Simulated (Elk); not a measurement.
## Li2S under changes of volume

One of the cells (15.344 Å³/atom); the others are scaled copies at fixed shape and fractional positions:

```
S Li
1.0
     0.00000    2.84450    2.84450
     2.84450    0.00000    2.84450
     2.84450    2.84450    0.00000
S Li
1 2
Direct
  0.00000 0.00000 0.00000
  0.75000 0.75000 0.75000
  0.25000 0.25000 0.25000
```

```yaml
Program: Elk 11.2.3 (patched build)
Functional: PBE
Potentials_or_basis: APW+lo converged
rgkmax: 10
k_mesh: 8 × 8 × 8
Occupations: fermi-dirac, width 0.05 eV
Spin: no spin polarisation
```

```tsv
volume (Å³/atom)	energy over the lowest point (meV/atom)	gap on the mesh (eV)
14.423	10.06	3.34
14.730	4.81	3.36
15.037	?	?
15.344	0.00	3.39
15.650	0.09	3.40
15.957	1.64	3.41
16.264	4.53	3.42
```

Q: What does the run at 15.037 Å³/atom give?

A: Energy over the lowest point 1.52 meV/atom; gap on the mesh 3.37 eV.

Worked out: A Birch-Murnaghan fit of order 3 (a polynomial in V^(-2/3)) to the other rows has its minimum at 15.48 Å³/atom with B0 = V·E''(V) = 41 GPa and B' = 3.8. It gives 1.52 meV/atom at 15.037 Å³/atom, against the run's 1.52. A straight line through the other rows of the gap, of slope 0.658 eV per unit of ln V, gives 3.37 eV, against the run's 3.37.

Energies are extrapolated to zero smearing.

A mesh can miss the band edges.

Run times: 7 timed runs behind this (PBE equation of state; inputs of 3 atoms) took 49 to 60 s of wall time each (median 55 s), on 4 threads of Arm Neoverse V2. Launch command: `OMP_NUM_THREADS=4 elk`. The hosts were shared with other jobs.
